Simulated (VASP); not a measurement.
Here is a VASP 6.6.1 calculation.

INCAR

```
SYSTEM = MnPt
ALGO = Normal
EDIFF = 1E-7
ENCUT = 520
GGA = PE
ISIF = 2
ISMEAR = 0
ISPIN = 2
LASPH = .True.
LCHARG = .True.
LELF = .True.
LMAXMIX = 4
LORBIT = 11
LREAL = .False.
LVHAR = .True.
LWAVE = .False.
MAGMOM = 0 4
NBANDS = 22
NELM = 120
PREC = Accurate
SIGMA = 0.011
```

The input KPOINTS:

```
k-points
0
Gamma
  9 9 7
  0 0 0
```

POSCAR

```
MnPt
1.0
    2.8300000000      0.0000000000      0.0000000000
    0.0000000000      2.8300000000      0.0000000000
    0.0000000000      0.0000000000      3.6600000000
Pt Mn
1 1
Direct
    0.5000000000      0.5000000000      0.5000000000
    0.0000000000      0.0000000000      0.0000000000
```

Potentials or basis: VASP PAW PBE potentials, release 64 (Pt, Mn_pv).

Run with:

```bash
$ cat potpaw_PBE.64/Pt/POTCAR potpaw_PBE.64/Mn_pv/POTCAR > POTCAR
$ mpirun -np 1 vasp_std > vasp.out
```

**Question.** Predict the net moment.

**Answer.** 4.20 μB per cell.

**Question.** Estimate the site moments.

**Answer.** Pt +0.31; Mn +3.75 μB.

**Question.** Predict the band gap on the k mesh.

**Answer.** None (metal or under the smearing width).

Stress tensor (GPa, compression positive):
```
6.44 0.00 0.00
0.00 6.44 0.00
0.00 0.00 1.28
```

Spin-orbit coupling is left out, which matters for the levels of Pt.

The PBE single point behind this (2 atoms in its input) took 73 s of wall time on one MPI rank of AMD EPYC 7R43 (Zen 3). The host was shared with other jobs, which can slow a run.
